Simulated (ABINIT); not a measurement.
# BeSe (F-43m) in ABINIT: further runs, part 2 of 2

ABINIT 10.8.3 (patched build).

## Step 5: Band structure, r2SCAN

run.abi

```
# Datasets: ground state, then fixed potential
ndtset 2

# Pseudopotentials
pp_dirpath "./"
pseudos "Se.GGA_PBE-JTH.xml, Be.GGA_PBE-JTH.xml"

# Structure
acell 3.5850313806 3.5850313806 3.5850313806 Angstrom
rprim
     0.0000000000     0.7071067812     0.7071067812
     0.7071067812     0.0000000000     0.7071067812
     0.7071067812     0.7071067812     0.0000000000
ntypat 2
znucl 34 4
natom 2
typat 1 2
xred
     0.7500000000     0.7500000000     0.7500000000
     0.0000000000     0.0000000000     0.0000000000

# Plane-wave basis
ecut 625.861884 eV
pawecutdg 45.0

# Exchange and correlation
ixc -497498
usekden 1
pawxcdev 0

# Bands and occupations
occopt 3
tsmear 0.00183747

# SCF cycle
nstep 100

# Output
iomode 3
prtwf 0
prteig 0
prtebands 0
prtden1 1
prtkden1 1

# Dataset 1
kptopt1 1
ngkpt1 9 9 9
nshiftk1 1
shiftk1 0.0 0.0 0.0
nband1 9
tolvrs1 1.0e-7

# Dataset 2: bands along G-X-W-K-G-L-U-W-L-K
iscf2 -2
getden2 1
getkden2 1
nband2 15
nbdbuf2 4
tolwfr2 1.0e-11
kptopt2 -9
ndivsm2 8
prteig2 1
prtvol2 -3
kptbounds2
     0.0000000000     0.0000000000     0.0000000000
     0.5000000000     0.0000000000     0.5000000000
     0.5000000000     0.2500000000     0.7500000000
     0.3750000000     0.3750000000     0.7500000000
     0.0000000000     0.0000000000     0.0000000000
     0.5000000000     0.5000000000     0.5000000000
     0.6250000000     0.2500000000     0.6250000000
     0.5000000000     0.2500000000     0.7500000000
     0.5000000000     0.5000000000     0.5000000000
     0.3750000000     0.3750000000     0.7500000000
```

Potentials or basis: JTH PAW PBE v2.0.

Command:

```
$ abinit run.abi > log 2>&1
```

run.abo:

```text
.Version 10.8.3 of ABINIT
 DATASET    1 : space group F-4 3 m (#216); Bravais cF (face-center cubic)
================================================================================
 Values of the parameters that define the memory need for DATASET  1.
     intxc =       0    ionmov =       0      iscf =      17    lmnmax =       8
     lnmax =       4     mgfft =      30  mpssoang =       2    mqgrid =    3001
     natom =       2  nloc_mem =       2    nspden =       1   nspinor =       1
    nsppol =       1      nsym =      24    n1xccc =       1    ntypat =       2
    occopt =       3   xclevel =       2
       mpw =        1185          nfft =       27000          nkpt =          35
 PAW method is used; the additional fine FFT grid is defined by:
   mgfftf=        45    nfftf =     91125
================================================================================
================================================================================

 DATASET    2 : space group F-4 3 m (#216); Bravais cF (face-center cubic)
================================================================================
 Values of the parameters that define the memory need for DATASET  2.
     intxc =       0    ionmov =       0      iscf =      -2    lmnmax =       8
     lnmax =       4     mgfft =      30  mpssoang =       2    mqgrid =    3001
     natom =       2  nloc_mem =       2    nspden =       1   nspinor =       1
    nsppol =       1      nsym =      24    n1xccc =       1    ntypat =       2
    occopt =       3   xclevel =       2
       mpw =        1185          nfft =       27000          nkpt =         139
 PAW method is used; the additional fine FFT grid is defined by:
   mgfftf=        45    nfftf =     91125
================================================================================
================================================================================

--------------------------------------------------------------------------------
------------- Echo of variables that govern the present computation ------------
--------------------------------------------------------------------------------
 -outvars: echo values of preprocessed input variables --------
            acell      6.7747274621E+00  6.7747274621E+00  6.7747274621E+00 Bohr
              amu      7.89600000E+01  9.01218200E+00
             ecut      2.30000000E+01 Hartree
           getden1          0
           getden2          1
          getkden1          0
          getkden2          1
             iscf1         17
             iscf2         -2
              ixc     -497498
           jdtset        1    2
           kptopt1          1
           kptopt2         -9
         kptrlatt        9    0    0      0    9    0      0    0    9
          kptrlen1     6.09725472E+01
          kptrlen2     3.00000000E+01
            natom           2
            nband1          9
            nband2         15
           nbdbuf1          0
           nbdbuf2          4
           ndtset           2
           ndivsm1          0
           ndivsm2          8
            ngfft          30      30      30
          ngfftdg          45      45      45
             nkpt1         35
             nkpt2        139
            nstep         100
             nsym          24
           ntypat           2
[... 1108 lines left out ...]
  3.3047E-01  4.5210E-01  4.7359E-01  5.0212E-01  5.6755E-01  7.1260E-01
  8.1017E-01  8.5241E-01  8.7674E-01

Result for kinetic energy density :

--------------------------------------------------------------------------------
 Total kinetic energy density [Ha/Bohr^3]
)     Maximum=    3.5009E-01  at reduced coord.    0.0222    0.0667    0.9111
)     Minimum=    1.9145E-03  at reduced coord.    0.2444    0.2444    0.2444
   Integrated=    5.4481E+00
--------------------------------------------------------------------------------

--- !ResultsGS
iteration_state: {dtset: 2, }
comment   : Summary of ground state results
lattice_vectors:
- [  0.0000000,   4.7904557,   4.7904557, ]
- [  4.7904557,   0.0000000,   4.7904557, ]
- [  4.7904557,   4.7904557,   0.0000000, ]
lattice_lengths: [   6.77473,    6.77473,    6.77473, ]
lattice_angles: [ 60.000,  60.000,  60.000, ] # degrees, (23, 13, 12)
lattice_volume:   2.1986722E+02
convergence: {deltae:  0.000E+00, res2:  0.000E+00, residm:  9.984E-12, diffor:  0.000E+00, }
etotal    :  -1.42271399E+01
entropy   :   0.00000000E+00
fermie    :   1.05218438E-01
cartesian_stress_tensor: null
pressure_GPa: null
xred      :
- [  7.5000E-01,   7.5000E-01,   7.5000E-01, Se]
- [  0.0000E+00,   0.0000E+00,   0.0000E+00, Be]
cartesian_forces: null
force_length_stats: {min: null, max: null, mean: null, }
...

 Integrated electronic density in atomic spheres:
 ------------------------------------------------
 Atom  Sphere_radius  Integrated_density
    1        2.21132          4.15849077
    2        1.60728          2.53296671

================================================================================

 ----iterations are completed or convergence reached----

 Mean square residual over all n,k,spin=   41.322E-13; max=  99.838E-13
 reduced coordinates (array xred) for    2 atoms
       0.750000000000      0.750000000000      0.750000000000
       0.000000000000      0.000000000000      0.000000000000

 cartesian coordinates (angstrom) at end:
    1      3.80250000005559     3.80250000005559     3.80250000005559
    2      0.00000000000000     0.00000000000000     0.00000000000000
 length scales=  6.774727462119  6.774727462119  6.774727462119 bohr
              =  3.585031380600  3.585031380600  3.585031380600 angstroms
 Eigenvalues (hartree) for nkpt= 139  k points:
 kpt#   1, nband= 15, wtk=  1.00000, kpt=  0.0000  0.0000  0.0000 (reduced coord)
  -3.69506   -0.48315    0.05457    0.05457    0.05457    0.25582    0.25945    0.25945
   0.25945    0.54612    0.54612    0.54829    0.63981    0.63981    0.63981
 kpt#   2, nband= 15, wtk=  1.00000, kpt=  0.0217  0.0000  0.0217 (reduced coord)
  -3.69507   -0.48289    0.05299    0.05367    0.05367    0.25495    0.26080    0.26080
   0.26162    0.54012    0.54653    0.54910    0.64056    0.64056    0.64507
 kpt#   3, nband= 15, wtk=  1.00000, kpt=  0.0435  0.0000  0.0435 (reduced coord)
  -3.69507   -0.48211    0.04843    0.05104    0.05104    0.25322    0.26479    0.26479
   0.26704    0.52519    0.54776    0.55187    0.64282    0.64282    0.65737
 kpt#   4, nband= 15, wtk=  1.00000, kpt=  0.0652  0.0000  0.0652 (reduced coord)
  -3.69507   -0.48082    0.04132    0.04691    0.04691    0.25083    0.27119    0.27119
   0.27500    0.50645    0.54980    0.55643    0.64658    0.64658    0.67160
 kpt#   5, nband= 15, wtk=  1.00000, kpt=  0.0870  0.0000  0.0870 (reduced coord)
  -3.69507   -0.47903    0.03222    0.04155    0.04155    0.24777    0.27969    0.27969
   0.28473    0.48695    0.55266    0.56262    0.65185    0.65185    0.68510
 kpt#   6, nband= 15, wtk=  1.00000, kpt=  0.1087  0.0000  0.1087 (reduced coord)
  -3.69507   -0.47674    0.02169    0.03530    0.03530    0.24408    0.28998    0.28998
[... 386 lines left out ...]
  -3.69506   -0.41327   -0.14271   -0.08467   -0.02062    0.22753    0.38438    0.39710
   0.40848    0.50783    0.56052    0.70333    0.73533    0.82858    0.90746
 kpt# 136, nband= 15, wtk=  1.00000, kpt=  0.4018  0.4018  0.6964 (reduced coord)
  -3.69506   -0.41145   -0.13742   -0.09450   -0.02451    0.22195    0.37514    0.41317
   0.42201    0.50358    0.55766    0.71130    0.75519    0.84153    0.89563
 kpt# 137, nband= 15, wtk=  1.00000, kpt=  0.3929  0.3929  0.7143 (reduced coord)
  -3.69506   -0.40988   -0.13257   -0.10231   -0.02804    0.21690    0.36018    0.42837
   0.44168    0.49973    0.55730    0.71475    0.77801    0.85165    0.88360
 kpt# 138, nband= 15, wtk=  1.00000, kpt=  0.3839  0.3839  0.7321 (reduced coord)
  -3.69506   -0.40868   -0.12954   -0.10658   -0.03115    0.21243    0.34502    0.44169
   0.46085    0.49754    0.56031    0.71507    0.79885    0.85652    0.87523
 kpt# 139, nband= 15, wtk=  1.00000, kpt=  0.3750  0.3750  0.7500 (reduced coord)
  -3.69506   -0.40796   -0.12989   -0.10559   -0.03379    0.20858    0.33047    0.45210
   0.47359    0.50212    0.56755    0.71260    0.81017    0.85241    0.87674

== END DATASET(S) ==============================================================
================================================================================

 -outvars: echo values of variables after computation  --------
            acell      6.7747274621E+00  6.7747274621E+00  6.7747274621E+00 Bohr
           etotal1    -1.4227139914E+01
            fcart1     2.2000030777E-28  7.3777139403E-29 -4.5450217183E-28
                      -2.2000030777E-28 -7.3777139403E-29  4.5450217183E-28
            rprim      0.0000000000E+00  7.0710678120E-01  7.0710678120E-01
                       7.0710678120E-01  0.0000000000E+00  7.0710678120E-01
                       7.0710678120E-01  7.0710678120E-01  0.0000000000E+00
           strten1    -1.6060059280E-04 -1.6060059280E-04 -1.6060059280E-04
                       0.0000000000E+00  0.0000000000E+00  0.0000000000E+00
           xangst      3.8025000001E+00  3.8025000001E+00  3.8025000001E+00
                       0.0000000000E+00  0.0000000000E+00  0.0000000000E+00
             xred      7.5000000000E-01  7.5000000000E-01  7.5000000000E-01
                       0.0000000000E+00  0.0000000000E+00  0.0000000000E+00
 Calculation completed.
```

Results:

```
Free energy                                           : -387.1402 eV
Pressure                                              : 4.7 GPa
Band gap on the k mesh                                : 3.07 eV, indirect (least direct gap 5.48 eV)
Band gap along the path                               : 2.99 eV, indirect (least direct gap 5.46 eV)
Valence electrons inside the program's atomic spheres : Se 4.16; Be 2.53
```

Levels at the corners of the path, in eV from the valence-band top:
| point | band 3 | band 4 | band 5 | band 6 | band 7 | band 8 |
| --- | --- | --- | --- | --- | --- | --- |
| Γ | 0.00 | 0.00 | 0.00 | 5.48 | 5.57 | 5.57 |
| X | -5.48 | -2.88 | -2.88 | 2.99 | 4.62 | 13.20 |
| W | -4.75 | -4.14 | -3.57 | 6.68 | 8.06 | 8.14 |
| K | -5.02 | -4.36 | -2.40 | 4.19 | 7.51 | 10.82 |
| Γ | 0.00 | 0.00 | 0.00 | 5.48 | 5.57 | 5.57 |
| L | -6.16 | -1.16 | -1.16 | 5.10 | 6.54 | 6.54 |
| U | -5.02 | -4.36 | -2.40 | 4.19 | 7.51 | 10.82 |
| W | -4.75 | -4.14 | -3.57 | 6.68 | 8.06 | 8.14 |
| L | -6.16 | -1.16 | -1.16 | 5.10 | 6.54 | 6.54 |
| K | -5.02 | -4.36 | -2.40 | 4.19 | 7.51 | 10.82 |

Caveat: totals of a meta-GGA on PAW files have another zero than those of a GGA; the PAW data sets were made with another functional, which shifts forces and pressure a little; the mesh misses the band edges, which the band path finds closer together. r2SCAN opens gaps a little over a GGA but as a rule still falls short of measured ones.

## Step 6: Band structure, TB-mBJ

run.abi: that of step 5 with these lines changed.

```diff
@@ -5,3 +5,3 @@
 pp_dirpath "./"
-pseudos "Se.GGA_PBE-JTH.xml, Be.GGA_PBE-JTH.xml"
+pseudos "Se.LDA_PW-JTH.xml, Be.LDA_PW-JTH.xml"
 
@@ -26,3 +26,3 @@
 # Exchange and correlation
-ixc -497498
+ixc -208012
 usekden 1
@@ -36,2 +36,5 @@
 nstep 100
+diemix 0.3
+optforces 0
+optstress 0
```

Potentials or basis: JTH PAW LDA v2.0.

Command:

```
$ abinit run.abi > log 2>&1
```

run.abo:

```text
.Version 10.8.3 of ABINIT
 DATASET    1 : space group F-4 3 m (#216); Bravais cF (face-center cubic)
================================================================================
 Values of the parameters that define the memory need for DATASET  1.
     intxc =       0    ionmov =       0      iscf =       7    lmnmax =       8
     lnmax =       4     mgfft =      30  mpssoang =       2    mqgrid =    3001
     natom =       2  nloc_mem =       2    nspden =       1   nspinor =       1
    nsppol =       1      nsym =      24    n1xccc =       1    ntypat =       2
    occopt =       3   xclevel =       2
       mpw =        1185          nfft =       27000          nkpt =          35
 PAW method is used; the additional fine FFT grid is defined by:
   mgfftf=        45    nfftf =     91125
================================================================================
================================================================================

 DATASET    2 : space group F-4 3 m (#216); Bravais cF (face-center cubic)
[... 1619 lines left out ...]
   0.47241    0.50296    0.55112    0.72926    0.79828    0.83745    0.86824
 kpt# 139, nband= 15, wtk=  1.00000, kpt=  0.3750  0.3750  0.7500 (reduced coord)
  -3.74731   -0.38260   -0.11072   -0.08361   -0.01905    0.22885    0.34117    0.46190
   0.48742    0.50470    0.55755    0.72661    0.80940    0.83340    0.86955

== END DATASET(S) ==============================================================
================================================================================

 -outvars: echo values of variables after computation  --------
            acell      6.7747274621E+00  6.7747274621E+00  6.7747274621E+00 Bohr
           etotal1    -1.9056934093E+01
            fcart1     9.9999999999E+99  9.9999999999E+99  9.9999999999E+99
                       9.9999999999E+99  9.9999999999E+99  9.9999999999E+99
            rprim      0.0000000000E+00  7.0710678120E-01  7.0710678120E-01
                       7.0710678120E-01  0.0000000000E+00  7.0710678120E-01
                       7.0710678120E-01  7.0710678120E-01  0.0000000000E+00
           strten1     9.9999999999E+99  9.9999999999E+99  9.9999999999E+99
                       9.9999999999E+99  9.9999999999E+99  9.9999999999E+99
           xangst      3.8025000001E+00  3.8025000001E+00  3.8025000001E+00
                       0.0000000000E+00  0.0000000000E+00  0.0000000000E+00
             xred      7.5000000000E-01  7.5000000000E-01  7.5000000000E-01
                       0.0000000000E+00  0.0000000000E+00  0.0000000000E+00
 Calculation completed.
```

What came out:

```yaml
Band_gap_on_the_k_mesh: 3.59 eV, indirect (least direct gap 5.81 eV)
Band_gap_along_the_path: 3.52 eV, indirect (least direct gap 5.77 eV)
Valence_electrons_inside_the_program's_atomic_spheres: Se 4.21; Be 2.50
```

Levels at the corners of the path, in eV from the valence-band top:
| point | band 2 | band 3 | band 4 | band 5 | band 6 | band 7 | band 8 | band 9 | band 10 |
| --- | --- | --- | --- | --- | --- | --- | --- | --- | --- |
| Γ | -13.95 | 0.00 | 0.00 | 0.00 | 5.81 | 5.81 | 5.81 | 5.87 | 12.87 |
| X | -12.05 | -5.09 | -2.62 | -2.62 | 3.52 | 4.81 | 13.35 | 13.35 | 16.38 |
| W | -12.01 | -4.44 | -3.74 | -3.19 | 6.94 | 8.16 | 8.38 | 8.88 | 14.80 |
| K | -12.07 | -4.67 | -3.93 | -2.18 | 4.57 | 7.62 | 10.91 | 11.60 | 12.07 |
| Γ | -13.95 | 0.00 | 0.00 | 0.00 | 5.81 | 5.81 | 5.81 | 5.87 | 12.87 |
| L | -12.54 | -5.67 | -1.05 | -1.05 | 5.29 | 6.72 | 6.72 | 11.56 | 15.20 |
| U | -12.07 | -4.67 | -3.93 | -2.18 | 4.57 | 7.62 | 10.91 | 11.60 | 12.07 |
| W | -12.01 | -4.44 | -3.74 | -3.19 | 6.94 | 8.16 | 8.38 | 8.88 | 14.80 |
| L | -12.54 | -5.67 | -1.05 | -1.05 | 5.29 | 6.72 | 6.72 | 11.56 | 15.20 |
| K | -12.07 | -4.67 | -3.93 | -2.18 | 4.57 | 7.62 | 10.91 | 11.60 | 12.07 |

Caveat: the constant c of TB-mBJ comes from the pseudo density here, which moves gaps by up to 0.3 eV between sets of potentials; the PAW data sets were made with another functional, which shifts forces and pressure a little.

## Step 7: Overview

```csv
level,potentials or basis,cutoff (eV),fine-grid cutoff,gap on the mesh (eV),pressure (GPa)
PBE,JTH PAW PBE v2.0,517,1034.03 eV,2.61,5.4
LDA,JTH PAW LDA v2.0,517,1034.03 eV,2.46,0.6
PBEsol,JTH PAW PBE v2.0,517,1034.03 eV,2.46,3.0
r2SCAN,JTH PAW PBE v2.0,626,1224.51 eV,3.07,4.7
TB-mBJ,JTH PAW LDA v2.0,626,1224.51 eV,3.59,-
```

Alike in all rows: task band structure; no spin polarisation; cell as given; k mesh 9 × 9 × 9; smearing fermi-dirac 0.05 eV.

Caveats: the mesh misses the band edges, which the band path finds closer together (some runs); the PAW data sets were made with another functional, which shifts forces and pressure a little (some runs); totals of a meta-GGA on PAW files have another zero than those of a GGA (some runs); the constant c of TB-mBJ comes from the pseudo density here, which moves gaps by up to 0.3 eV between sets of potentials (some runs).

Absolute energies hang on the potentials; compare differences alone.
